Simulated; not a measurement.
Notes on RbCuO$_{2}$

```
CELL_PARAMETERS angstrom
2.41925 6.08357 0.00000
2.41925 -6.08357 0.00000
0.00000 0.00000 -5.49647
ATOMIC_POSITIONS crystal
Cu 0.00000 0.00000 0.75000
Cu 0.00000 0.00000 0.25000
O 0.10400 0.89600 0.00000
O 0.89600 0.10400 0.50000
O 0.89600 0.10400 0.00000
O 0.10400 0.89600 0.50000
Rb 0.30800 0.69200 0.75000
Rb 0.69200 0.30800 0.25000
```

Method: r2SCAN, with U_eff = 1.27 eV on Cu d (all-electron-ortho-atomic projectors), collinear spin; PAW, plane waves to 500 eV, 4×4×4 Γ-centred mesh, fermi-dirac occupations (width 0.0355 eV), atoms fixed.

The state carries no moments; the state need not be the lowest.

What do density and ELF say about some of the short contacts?

Cu–O at 1.87 Å: least valence density 0.81 e/Å³ and ELF 0.30 there. Rb–O at 2.84 Å: least valence density 0.11 e/Å³ and ELF 0.04 there, a closed-shell (ionic or weak) contact. These are pseudo-fields; inside the PAW spheres they differ from the all-electron ones.

What is the band gap?

The gap is 1.25 eV, indirect or between spins (the least direct gap found is 1.62 eV).

Which orbitals make up the band edges?

Within 0.7 eV of the edges, the states project mainly on O p (75 %) and Cu d (22 %) below the gap and on O p (59 %) and Cu d (36 %) above it.

Is the cell too large or too small?

The pressure is -4.1 GPa (compression positive), so with the atoms held at these fractions the cell would first shrink; the forces are large, so a full relaxation may end otherwise. The principal stresses -6.2, -5.7, -0.5 GPa differ, so its shape would change too.

Where is the largest force?

The largest is on O3 (and as large on other atoms): 1.05 eV/Å, components (0.00, -1.04, -0.13). It makes 54° with the line to a nearest neighbour, Cu1 at 1.87 Å.

Origin: a database entry at a rescaled volume. Caveats: the input typed no starting moments.

Timing: the run behind this (8 atoms in its input) took 70 s on one thread (processor not recorded). The program was a development build.
